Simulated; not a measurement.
How far is PAW off for RbScS₂?

```
Rb Sc S
1.0
     1.91495    1.10560    7.55200
    -1.91495    1.10560    7.55200
     0.00000   -2.21119    7.55200
Rb Sc S
1 1 2
Direct
  0.00000 0.00000 0.00000
  0.51316 0.49809 0.49257
  0.22811 0.22811 0.22811
  0.77189 0.77189 0.77189
```

Atoms are numbered in the order listed.

The cell is a measured one (Crystallography Open Database entry 2020008); the temperature and pressure of the measurement aren't taken into account, and nothing was relaxed. The listed cell was then made from it by scaling, straining or moving an atom.

Levels of theory: DFT, PBE, PAW with the program's default frozen-core files, scalar-relativistic; DFT, PBE, all-electron PAW with datasets made for the crystal, scalar-relativistic; DFT, PBE, all-electron LAPW, scalar-relativistic.

For PAW: a Γ-centred 9×9×9 k mesh, Fermi–Dirac smearing of 0.01 eV, cutoff 420 eV, no spin polarisation. The crystal-made all-electron datasets (AE datasets) take a cutoff of 240 eV at this cell. LAPW targets a basis error of 0.5 meV/atom. The runs share mesh, smearing and spin set-up. Plane-wave (PAW) pressures include the program's estimate of the Pulay term.

Stress and pressure are positive in compression.

The change that made this cell: atom 2 (Sc) moved by (0.0289, 0.0289, 0.0289) Å.

Spin–orbit coupling is left out, which moves gradients at and beside heavy atoms by some per cent and at worst by a factor of two.

```
                             quantity     PAW  AE datasets    LAPW
                       pressure (GPa)    1.44         1.44    1.44
                      stress xx (GPa)    1.56         1.57    1.56
                      stress yy (GPa)    1.49         1.50    1.50
                      stress zz (GPa)    1.26         1.27    1.27
                      stress xz (GPa)    0.06         0.06    0.06
               force on Rb1, z (eV/Å)   0.069        0.069   0.069
               force on Sc2, z (eV/Å)  -0.332       -0.332  -0.332
                force on S3, z (eV/Å)   0.162        0.164   0.163
                force on S4, z (eV/Å)   0.101        0.100   0.100
                        band gap (eV)   1.753        1.754   1.754
field gradient Vzz at Rb1 (10²¹ V/m²)   -8.77        -8.62       –
field gradient Vzz at Sc2 (10²¹ V/m²)    0.60         0.62       –
 field gradient Vzz at S3 (10²¹ V/m²)   -0.59        -0.59       –
 field gradient Vzz at S4 (10²¹ V/m²)   -0.31        -0.31       –
```

PAW's pressure differs from the LAPW value by about 0.01 GPa or less. Datasets made for the crystal and LAPW share parts of one code, so their agreement isn't an independent check.

Timing: 3 timed runs behind this (inputs of 4 atoms) took 3.2 to 19 min of wall time each, on one thread (processor not recorded). The program was a development build.
